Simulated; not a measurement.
Input and command of a calculation (plane waves; scalar-relativistic PAW potentials unless the input names others):

```yaml
crystal:
  lattice:
    - [2.5287245564, 1.4599598033, 4.5410352127]
    - [-2.5287245564, 1.4599598033, 4.5410352127]
    - [0.0, -2.9199196066, 4.5410352127]
  atoms:
    - { symbol: Ga, position: [0.3892359536, 0.3549884353, 0.3424529736], spin: 2.0 }
    - { symbol: Ga, position: [0.1774984458, 0.1432509275, 0.1307154658] }
    - { symbol: Ga, position: [0.6774984458, 0.6432509275, 0.6307154658] }
    - { symbol: Ga, position: [0.8892359536, 0.8549884353, 0.8424529736] }
    - { symbol: O, position: [0.5531733332, 0.9468266668, 0.25] }
    - { symbol: O, position: [0.25, 0.5531733332, 0.9468266668] }
    - { symbol: O, position: [0.9468266668, 0.25, 0.5531733332] }
    - { symbol: O, position: [0.4468266668, 0.0531733332, 0.75] }
    - { symbol: O, position: [0.75, 0.4468266668, 0.0531733332] }
    - { symbol: O, position: [0.0531733332, 0.75, 0.4468266668] }
basis:
  ecutwfc: 420
kpoints:
  mp_grid: { grid: [6, 6, 6] }
hamiltonian:
  xc: pbe
scf:
  occupations: { method: gaussian, width: 0.05 }
  max_iter: 60
output:
  forces: true
  eigenvalues: true
  stress: true
```

```bash
dft run input.yaml --threads 2 --pin off --max-ram 5120MiB --backend cpu --events-out ev --progress --plain --runs-dir out
```

**Question.** What will the program do with this input?

**Answer.** The program refuses it, because of a moment without spin polarisation (crystal.atoms[0].spin: not typed → 2.0). Without that key it is accepted.

Abridged log:
```
Error: inconsistent input (magnetization.spin_polarized): false but per-atom `spin:`, `per_species`, `initial_magnetization`, `magnetic_field`, or `spin_locking` is set
```